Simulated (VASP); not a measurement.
A calculation with VASP 6.6.1 of ScRu3C (native input, structure from a POSCAR):

File INCAR:

```
  ALGO = Fast
  EDIFF = 1E-6
  ENCUT = 520
  GGA = PE
  ISIF = 2
  ISMEAR = 0
  LASPH = T
  LCHARG = F
  LREAL = F
  LWAVE = F
  NELM = 100
  PREC = Accurate
  SIGMA = 0.02
```

KPOINTS

```
k-points
0
Gamma
  7 7 7
```

POSCAR

```
ScRu3C
4.0613
    1.000001630020      0.000000000000      0.000000000000
    0.000000000000      1.000001630020      0.000000000000
    0.000000000000      0.000000000000      1.000001630020
Ru Sc C
3 1 1
Direct
    0.5000000000      0.5000000000      0.0000000000
    0.5000000000      0.0000000000      0.5000000000
    0.0000000000      0.5000000000      0.5000000000
    0.0000000000      0.0000000000      0.0000000000
    0.5000000000      0.5000000000      0.5000000000
```

Potentials or basis: VASP PAW PBE potentials, release 64 (Ru_pv, Sc_sv, C).

Command:

```bash
$ cat potpaw_PBE.64/Ru_pv/POTCAR potpaw_PBE.64/Sc_sv/POTCAR potpaw_PBE.64/C/POTCAR > POTCAR
$ mpirun -np 1 vasp_std > vasp.out
```

The cell comes from a database or a generator and needn't be the stable form of this composition.

Problem. Write the same calculation in another form: ASE script, Cartesian positions.

Solution. As run:

File run.py:

```python
from ase.calculators.vasp import Vasp
from ase.dft.bandgap import bandgap
from ase.io import read

atoms = read('ScRu3C.xyz')
calc = Vasp(
    directory='calc',
    xc='pbe',
    pp='PBE',
    setups='recommended',
    prec='Accurate',
    encut=520,
    ediff=1e-06,
    ismear=0,
    sigma=0.02,
    lreal=False,
    lasph=True,
    nelm=60,
    algo='Normal',
    isif=2,
    lwave=False,
    lcharg=True,
    lelf=True,
    lvhar=True,
    kpts=[7, 7, 7],
    gamma=True,
)
atoms.calc = calc

print('energy (eV):', atoms.get_potential_energy())
print('free energy (eV):', atoms.get_potential_energy(force_consistent=True))
print('forces (eV/A):')
print(atoms.get_forces())
print('stress (eV/A^3, Voigt):', atoms.get_stress())
print('Fermi level (eV):', calc.get_fermi_level())
gap, top, bottom = bandgap(calc)
print('band gap (eV):', gap, 'from (spin, k, band)', top, 'to', bottom)
```

The input ScRu3C.xyz:

```xyz
5
Lattice="4.0613066200 0.0000000000 0.0000000000 0.0000000000 4.0613066200 0.0000000000 0.0000000000 0.0000000000 4.0613066200" Properties=species:S:1:pos:R:3 pbc="T T T"
Ru     2.0306533100      2.0306533100      0.0000000000
Ru     2.0306533100      0.0000000000      2.0306533100
Ru     0.0000000000      2.0306533100      2.0306533100
Sc     0.0000000000      0.0000000000      0.0000000000
C      2.0306533100      2.0306533100      2.0306533100
```

Potentials or basis: VASP PAW PBE potentials, release 64 (Ru_pv, Sc_sv, C).

Run with:

```bash
$ python run.py
```

Both were run:

|  | native input, structure from a POSCAR | ASE script, Cartesian positions |
| --- | --- | --- |
| Pressure | 2.5 GPa | 2.5 GPa |
| Band gap on the k mesh | none (metal or under the smearing width) | none (metal or under the smearing width) |

Keys that steer only the numerical path or the files written may differ.

Of two timed runs behind this (PBE single point; inputs of 5 atoms), the shorter took 59 s of wall time and the longer 63 s, on one MPI rank of Intel Xeon Platinum 8259CL (Skylake/Cascade Lake). The hosts were shared, so the times are rough.
